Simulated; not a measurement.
**SiO2 with carbon replacing Si: what each run costs**

SiO2 with carbon replacing Si, neutral cell. Cell: 48 atoms, space group P1, a = 10.267 Å, b = 10.176 Å, c = 10.119 Å, α = 60.78°, β = 59.89°, γ = 59.33°.

All runs are DFT with the program on 1 thread of Arm Neoverse V2 (aarch64; 8 cores open to the job, memory cap 3.0 GiB, no GPU), a shared host.

(1) Rank the runs by wall time, shortest first.
A. single point, PBE, 420 eV, 2×2×2 k-points, smearing 0.01 eV
B. relaxation of the ions, PBE, 420 eV, 2×2×2 k-points, smearing 0.01 eV
C. single point at relaxed positions, r2SCAN, 500 eV, 2×2×2 k-points, smearing 0.01 eV

## Answers

(1) A (2.2 min, 1.6 GiB), C (4.7 min, 2.6 GiB), B (19 min, 1.6 GiB).
